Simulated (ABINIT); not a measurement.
SrC2:

```xyz
3
Lattice="-2.0572 2.0572 3.3830 2.0572 -2.0572 3.3830 2.0572 2.0572 -3.3830" Properties=species:S:1:pos:R:3 pbc="T T T"
Sr    0.0000    0.0000    0.0000
C     0.0000    0.0000    3.9784
C     0.0000    0.0000    2.7876
```

* Program: ABINIT 10.8.3 (patched build)
* Task: relaxation of cell and atoms
* Functional: LDA
* Potentials or basis: PseudoDojo NC SR LDA v0.4.1 standard
* Cutoff: 1116 eV
* k mesh: 7 × 7 × 7
* Occupations: fermi-dirac, width 0.05 eV
* Spin: no spin polarisation

At the start: pressure 2.7 GPa; volume 19.09 Å³/atom.

Task: How do energy, volume and symmetry change on relaxing?

Result: Over 12 steps the energy falls by 79.8 meV/atom and the volume is 17.76 Å³/atom (-7.0 %); space group I4/mmm (No. 139, to 0.05 Å).

The path:
| step | energy change (eV) | largest force (eV/Å) | pressure (GPa) | volume (Å³) |
| --- | --- | --- | --- | --- |
| 1 | 0.0000 | 6.2247 | 2.72 | 57.27 |
| 2 | 0.0451 | 4.9497 | -9.50 | 57.74 |
| 3 | -0.1937 | 1.0353 | -4.40 | 56.84 |
| 4 | -0.2140 | 0.5466 | -2.02 | 56.05 |
| 5 | -0.2232 | 0.4706 | -1.56 | 55.45 |
| 6 | -0.2386 | 0.0200 | 0.16 | 53.25 |
| 7 | -0.2388 | 0.0366 | -0.01 | 53.36 |
| 8 | -0.2392 | 0.0384 | -0.14 | 53.43 |
| 9 | -0.2394 | 0.0184 | -0.11 | 53.37 |
| 10 | -0.2394 | 0.0035 | -0.03 | 53.30 |
| 11 | -0.2394 | 0.0002 | 0.00 | 53.28 |
| 12 | -0.2394 | 0.0000 | 0.00 | 53.28 |

Final structure:
```
Sr C
1.0
    -1.99633    1.99633    3.34215
     1.99633   -1.99633    3.34215
     1.99633    1.99633   -3.34215
Sr C
1 2
Direct
  0.00000 0.00000 0.00000
  0.59380 0.59380 0.00000
  0.40620 0.40620 0.00000
```

A run of the LDA cell relaxation behind this (3 atoms in its input) took 3.7 min of wall time on 4 MPI ranks of Intel Xeon 6975P-C (Granite Rapids). Command: `mpirun --bind-to none -np 4 abinit run.abi > log 2>&1`. The host was shared, so the time is rough.
